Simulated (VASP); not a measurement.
# MgO (a cell with a defect) in VASP: further runs, part 2 of 2

VASP 6.6.1. The steps go on from the part before.

## Step 3: Single point, HSE06, collinear spin, ferromagnetic start

Contents of POSCAR:

```
MgO                                     
1.0
   -4.2449620000      4.2449620000     -4.2449620000
    4.2449620000      4.2449620000      4.2449620000
    4.2449620000     -4.2449620000     -4.2449620000
  Mg              O             
    15    15
Direct
     0.2453042042403917    0.9906269715486679    0.7462138964713508
     0.9858090133136782    0.2412195029077349    0.7461382688677590
     0.4996349479656516    0.0008510057437872    0.5007008813163911
     0.7553536103306150    0.5007731721173981    0.7462244658955185
     0.2452900125774801    0.2413735623161287    0.4868141316398211
     0.5049354674345263    0.7604444676507518    0.7462620172296891
     0.7551186701306480    0.0106673075772787    0.2561039988922442
     0.5146959811465727    0.2584066992988304    0.2578889239321265
     0.7571722973662444    0.7431165175271650    0.5003781121522394
     0.9998392059460766    0.0009503713170322    0.0007842947593697
     0.2453159096738372    0.5010003699931617    0.2561985245594438
     0.9995125773371285    0.7432243771882339    0.2580218589540214
     0.7571145685561118    0.2584474275464007    0.0157360286887853
     0.5047714725723765    0.5007376459474496    0.0056669341033537
     0.2453306004673075    0.7602244544114705    0.0057098943509133
     0.0017378696745751    0.7644976820179912    0.7664725600958985
     0.4987870797041687    0.5009227882247027    0.5017247144360649
     0.7499296220970989    0.0012594293839379    0.7512355122092116
     0.2656741957967813    0.7646325547478829    0.5027873711952180
     0.4960440958085490    0.2538722913781472    0.7499378590975351
     0.0007033914377946    0.0029383922638485    0.5018969873734506
     0.7383019872940908    0.5007910360284057    0.2391830897161999
     0.4960093205478205    0.7476795627769498    0.2438512151154748
     0.7380326965245010    0.2369960244801035    0.5026452172628888
     0.0009443886522904    0.5011028990136146    0.9995791884265492
     0.2499489919591119    0.0010920122601068    0.2510601063548519
     0.0018522447561752    0.2372145042126608    0.2390960040815319
     0.7433476774794172    0.7479605943551156    0.9972078883661056
     0.4984733716043216    0.9983992043810370    0.9993607767677480
     0.2492418376046498    0.2537464513840048    0.9971185176882430
```

Contents of INCAR.step1:

```
ALGO = Normal ; AMIX = 0.2
AMIX_MAG = 0.8 ; BMIX = 1E-4
BMIX_MAG = 1E-4 ; EDIFF = 1E-5
ENCUT = 400 ; GGA = PE
ICORELEVEL = 1 ; ISIF = 2
ISMEAR = 0 ; ISPIN = 2
LASPH = T ; LCHARG = F
LORBIT = 11 ; LREAL = Auto
LWAVE = T ; MAGMOM = 0 0.2 0 0 0.2 0.2 0 0 0 0 0 0 0 0.2 0.2 0 0 0 0 0 0 0 0 0 0 0 0 0 0 0
NELECT = 121.0 ; NELM = 150
PREC = Normal ; SIGMA = 0.01
```

Contents of INCAR.step2:

```
ALGO = Normal ; AMIX = 0.2
AMIX_MAG = 0.8 ; BMIX = 1E-4
BMIX_MAG = 1E-4 ; EDIFF = 1E-7
ENCUT = 400 ; GGA = PE
HFSCREEN = 0.2 ; ICORELEVEL = 1
ISIF = 2 ; ISMEAR = 0
ISPIN = 2 ; ISTART = 1
LASPH = T ; LCHARG = F
LHFCALC = T ; LORBIT = 11
LREAL = Auto ; LWAVE = F
MAGMOM = 0 0.2 0 0 0.2 0.2 0 0 0 0 0 0 0 0.2 0.2 0 0 0 0 0 0 0 0 0 0 0 0 0 0 0 ; NELECT = 121.0
NELM = 150 ; PREC = Normal
PRECFOCK = Fast ; SIGMA = 0.01
```

Contents of KPOINTS:

```
k-points
0
Gamma
  1 1 1
```

Potentials or basis: VASP PAW PBE potentials, release 64 (Mg, O).

On the command line:

```bash
$ cat potpaw_PBE.64/Mg/POTCAR potpaw_PBE.64/O/POTCAR > POTCAR
$ cp INCAR.step1 INCAR
$ mpirun -np 8 vasp_gam > vasp.out
$ cp INCAR.step2 INCAR
$ mpirun -np 8 vasp_gam > vasp.out
```

OUTCAR:

```text
AMIX = 0.2
   AMIX_MAG = 0.8
   EDIFF = 1E-7
   ENCUT = 400
   GGA = PE
   HFSCREEN = 0.2
   ISIF = 2
   ISMEAR = 0
   ISPIN = 2
   ISTART = 1
   LASPH = T
   LHFCALC = T
   LORBIT = 11
   LREAL = Auto
   NELECT = 121.0
   NELM = 150
   PREC = Normal
   PRECFOCK = Fast

 ion  position               nearest neighbor table
   1  0.245  0.991  0.746-  19 2.09  16 2.09  29 2.12  21 2.13  30 2.17  20 2.17   9 2.93  12 2.93
                             6 2.94  15 2.94   3 3.00  10 3.00   2 3.06  14 3.06   5 3.06   8 3.07
   2  0.986  0.241  0.746-  18 2.04  24 2.07  21 2.11  25 2.12  30 2.13   3 2.92   4 2.94   7 2.94
                            10 2.97   9 2.99  13 2.99  11 3.06   1 3.06   5 3.11  14 3.12  15 3.12
   3  0.500  0.001  0.501-  19 2.00  24 2.01  26 2.12  18 2.12  20 2.15  23 2.15   6 2.92   2 2.92
                             5 2.97  15 2.97  11 3.00   1 3.00   4 3.00   7 3.00  12 3.00   8 3.01
   4  0.755  0.501  0.746-  16 2.09  24 2.09  25 2.12  17 2.13  20 2.17  28 2.17   9 2.93   8 2.93
                            15 2.94   2 2.94   3 3.00  10 3.00  14 3.06   5 3.06   6 3.06  12 3.07
   5  0.245  0.241  0.487-  26 2.04  27 2.07  21 2.12  17 2.12  20 2.13  10 2.92   7 2.95  11 2.95
                             3 2.97  12 2.99   8 3.00   4 3.06   1 3.06   2 3.11  14 3.11   6 3.12
   6  0.505  0.760  0.746-  18 2.04  19 2.07  29 2.11  17 2.12  28 2.13   3 2.92   1 2.94  11 2.94
                            10 2.97  13 2.99   9 2.99   7 3.06   4 3.06  15 3.12   5 3.12  14 3.12
   7  0.755  0.011  0.256-  24 2.09  27 2.09  21 2.12  29 2.13  28 2.17  23 2.17  13 2.93   8 2.93
                             2 2.94   5 2.95  10 3.00   3 3.00  15 3.06   6 3.06  14 3.06   9 3.07
   8  0.515  0.258  0.258-  22 2.06  24 2.09  17 2.13  29 2.13  26 2.19  30 2.21  13 2.91   9 2.91
                             7 2.93   4 2.93  14 2.97  15 2.99   5 3.00   3 3.01   1 3.07  11 3.08
   9  0.757  0.743  0.500-  22 2.06  16 2.08  21 2.13  17 2.13  18 2.19  23 2.22  12 2.91   8 2.91
[... 14 lines left out ...]
  17  0.499  0.501  0.502-   6 2.12   5 2.12  11 2.12   4 2.13   9 2.13   8 2.13
  18  0.750  0.001  0.751-   6 2.04   2 2.04  10 2.12   3 2.12  13 2.18   9 2.19
  19  0.266  0.765  0.503-   3 2.00   6 2.07   1 2.09  11 2.09  12 2.09
  20  0.496  0.254  0.750-  14 2.10   5 2.13   3 2.15   4 2.17   1 2.17  13 2.22
[... 371 lines left out ...]
      2     -16.5702      1.00000
      3     -16.5670      1.00000
      4     -16.5628      1.00000
      5     -16.3693      1.00000
      6     -16.2450      1.00000
[... 64 lines left out ...]
     71      12.5346      0.00000
     72      12.5377      0.00000
 [bands above 72 left out]

------------------------ aborting loop because EDIFF is reached ----------------------------------------

  FORCE on cell =-STRESS in cart. coord.  units (eV):
  Direction    XX          YY          ZZ          XY          YZ          ZX
  --------------------------------------------------------------------------------------
  -------------------------------------------------------------------------------------
  Total       -9.0286751     -8.9909179    -12.9810164      0.0328301     -0.0211650     -0.0395753
  in kB      -47.2773577    -47.0796473    -67.9732240      0.1719102     -0.1108274     -0.2072302
  external PRESSURE =     -54.1100763 kB  Pullay stress =       0.0000000 kB

 VOLUME and BASIS-vectors are now :
 -----------------------------------------------------------------------------
  energy-cutoff  :      400.00
  volume of cell :      305.97
      direct lattice vectors                 reciprocal lattice vectors
    -4.244962000  4.244962000 -4.244962000     0.000000000  0.117786685 -0.117786685
     4.244962000  4.244962000  4.244962000     0.117786685  0.117786685  0.000000000
     4.244962000 -4.244962000 -4.244962000     0.117786685  0.000000000 -0.117786685

 POSITION                                       TOTAL-FORCE (eV/Angst)
 -----------------------------------------------------------------------------------
      6.33152      2.07883     -0.00378         0.004839      0.000184      0.011517
      0.00657      2.04136     -6.32808         0.006479     -0.336676      0.026660
      0.00814     -0.00091     -4.24278         0.002913      0.014111      0.001527
      2.08701      2.16452     -4.24838        -0.001144      0.003681      0.009948
      2.04988     -0.00064     -2.08313        -0.329927      0.006240      0.030398
      4.25248      2.20364     -2.08323        -0.007537      0.329747      0.021379
[... 22 lines left out ...]
      6.36441      2.11192     -2.12008        -0.045383     -0.053147     -0.002867
      4.25185     -2.09756     -4.21361         0.001361      0.086602      0.095938
 -----------------------------------------------------------------------------------
    total drift:                               -0.020638      0.002413     -0.043993

  FREE ENERGIE OF THE ION-ELECTRON SYSTEM (eV)
  ---------------------------------------------------
  free  energy   TOTEN  =      -205.5883644566 eV

  energy  without entropy=     -205.5883644566  energy(sigma->0) =     -205.58836446

 total charge

# of ion       s       p       d       tot
------------------------------------------
    1        0.137   0.172   0.074   0.383
    2        0.149   0.173   0.072   0.394
    3        0.154   0.194   0.085   0.433
    4        0.137   0.172   0.074   0.383
    5        0.149   0.173   0.072   0.394
    6        0.149   0.173   0.072   0.394
[... 22 lines left out ...]
   29        1.574   3.588   0.000   5.162
   30        1.574   3.570   0.000   5.145
--------------------------------------------------
tot         25.777  56.446   1.123  83.346

 magnetization (x)

# of ion       s       p       d       tot
------------------------------------------
    1        0.000  -0.000  -0.000   0.000
    2        0.010   0.008   0.003   0.020
    3        0.004   0.000   0.000   0.004
    4        0.000  -0.000  -0.000   0.000
    5        0.010   0.008   0.003   0.020
    6        0.010   0.008   0.003   0.020
[... 22 lines left out ...]
   29        0.004   0.006   0.000   0.010
   30        0.005   0.011   0.000   0.016
--------------------------------------------------
tot          0.133   0.115   0.015   0.263
```

OUTCAR.step1:

```text
AMIX = 0.2
   AMIX_MAG = 0.8
   EDIFF = 1E-5
   ENCUT = 400
   GGA = PE
   ISIF = 2
   ISMEAR = 0
   ISPIN = 2
[... 572 lines left out ...]
   30        1.571   3.549   0.000   5.120
--------------------------------------------------
tot         25.779  56.156   1.147  83.082

 magnetization (x)

# of ion       s       p       d       tot
------------------------------------------
    1        0.001  -0.000  -0.000   0.000
    2        0.010   0.007   0.003   0.019
    3        0.005   0.000   0.000   0.005
    4        0.001  -0.000  -0.000   0.000
    5        0.010   0.007   0.003   0.019
    6        0.010   0.007   0.003   0.019
[... 22 lines left out ...]
   29        0.005   0.006   0.000   0.010
   30        0.005   0.010   0.000   0.016
--------------------------------------------------
tot          0.145   0.108   0.015   0.268
```

OSZICAR.step1:

```text
N       E                     dE             d eps       ncg     rms          rms(c)
DAV:   1     0.107138152700E+04    0.10714E+04   -0.56725E+04   336   0.116E+03
DAV:   2    -0.697145245400E+02   -0.11411E+04   -0.10825E+04   488   0.301E+02
DAV:   3    -0.194051322612E+03   -0.12434E+03   -0.12323E+03   360   0.107E+02
DAV:   4    -0.196274498441E+03   -0.22232E+01   -0.22180E+01   408   0.152E+01
DAV:   5    -0.196296456488E+03   -0.21958E-01   -0.21952E-01   376   0.152E+00    0.286E+01
DAV:   6    -0.174795855289E+03    0.21501E+02   -0.40254E+01   384   0.194E+01    0.126E+01
DAV:   7    -0.170182898281E+03    0.46130E+01   -0.23178E+01   376   0.142E+01    0.688E+00
DAV:   8    -0.170025540425E+03    0.15736E+00   -0.91553E-01   360   0.428E+00    0.168E+00
DAV:   9    -0.170006071954E+03    0.19468E-01   -0.25339E-01   376   0.164E+00    0.367E-01
DAV:  10    -0.170009550526E+03   -0.34786E-02   -0.20550E-02   368   0.581E-01    0.215E-01
DAV:  11    -0.170010897954E+03   -0.13474E-02   -0.26606E-03   376   0.224E-01    0.128E-01
DAV:  12    -0.170011166123E+03   -0.26817E-03   -0.74902E-04   416   0.128E-01    0.558E-02
DAV:  13    -0.170011312680E+03   -0.14656E-03   -0.41194E-04   376   0.759E-02    0.414E-02
DAV:  14    -0.170011333332E+03   -0.20653E-04   -0.16537E-04   352   0.535E-02    0.152E-02
DAV:  15    -0.170011336435E+03   -0.31031E-05   -0.22561E-05   280   0.230E-02
   1 F= -.17001134E+03 E0= -.17001134E+03  d E =-.131001E-58  mag=     1.0000
```

It took 58 s on 8 MPI ranks of Intel Xeon Platinum 8488C (Sapphire Rapids), shared host; peak memory 0.29 GiB.

What came out:

- Free energy: -205.5884 eV
- Largest force: 0.357 eV/Å
- Band gap on the k mesh: 2.33 eV, direct
- Net moment: 1.00 μB per cell
- Site moments: Mg +0.00, +0.02, +0.01; O +0.01, +0.00, +0.02 μB
- Valence electrons inside the program's atomic spheres: Mg 0.38, 0.39, 0.43, 0.42; O 5.17, 5.16, 5.18, 5.14

Forces on the atoms (eV/Å):
```
Mg   0.005  0.000  0.012
Mg   0.006 -0.337  0.027
Mg   0.003  0.014  0.002
Mg  -0.001  0.004  0.010
Mg  -0.330  0.006  0.030
Mg  -0.008  0.330  0.021
Mg   0.000  0.007 -0.005
Mg   0.009  0.003 -0.020
Mg  -0.005 -0.004 -0.017
Mg   0.001 -0.002  0.001
Mg  -0.009 -0.008 -0.009
Mg   0.003 -0.009 -0.012
Mg   0.007  0.007 -0.017
Mg   0.000  0.004 -0.357
Mg   0.344 -0.001  0.033
O    0.111  0.006 -0.052
O    0.063 -0.056  0.005
O   -0.021  0.001 -0.004
O   -0.002  0.101 -0.042
O    0.090 -0.004  0.081
O    0.046  0.060  0.005
O   -0.002  0.003  0.150
O   -0.077  0.002  0.084
O    0.000 -0.108 -0.051
O   -0.063  0.044 -0.006
O   -0.024 -0.003 -0.005
O   -0.103 -0.001 -0.051
O    0.000 -0.094  0.095
O   -0.045 -0.053 -0.003
O    0.001  0.087  0.096
```

Levels at points of the mesh, in eV from the valence-band top:
Spin up:
| k point | band 59 | band 60 | band 61 | band 62 | band 63 | band 64 |
| --- | --- | --- | --- | --- | --- | --- |
| (0.00, 0.00, 0.00) | -2.19 | -2.16 | 0.00 | 5.17 | 6.09 | 6.10 |
Spin down:
| k point | band 56 | band 57 | band 58 | band 59 | band 60 | band 61 | band 62 | band 63 | band 64 | band 65 |
| --- | --- | --- | --- | --- | --- | --- | --- | --- | --- | --- |
| (0.00, 0.00, 0.00) | -2.65 | -2.20 | -2.17 | -2.17 | -2.14 | 2.33 | 5.63 | 6.91 | 6.91 | 7.61 |

Core levels (eV, on the scale of the bands):
```
atom                          levels
1 Mg  1s -1249.8, 2s -70.2, 2p -36.9
2 Mg  1s -1250.1, 2s -70.5, 2p -37.2
3 Mg  1s -1249.1, 2s -69.6, 2p -36.4
4 Mg  1s -1249.8, 2s -70.2, 2p -36.9
5 Mg  1s -1250.1, 2s -70.5, 2p -37.2
6 Mg  1s -1250.1, 2s -70.5, 2p -37.2
```

Caveat: the cell is charged against a uniform background, so pressure and absolute levels hang on convention; the cutoff is under 1.25 times the usual one of these potentials, so pressure, stress and relaxed cells hold a basis-set (Pulay) error; the PAW data sets were made with another functional, which shifts forces and pressure a little.
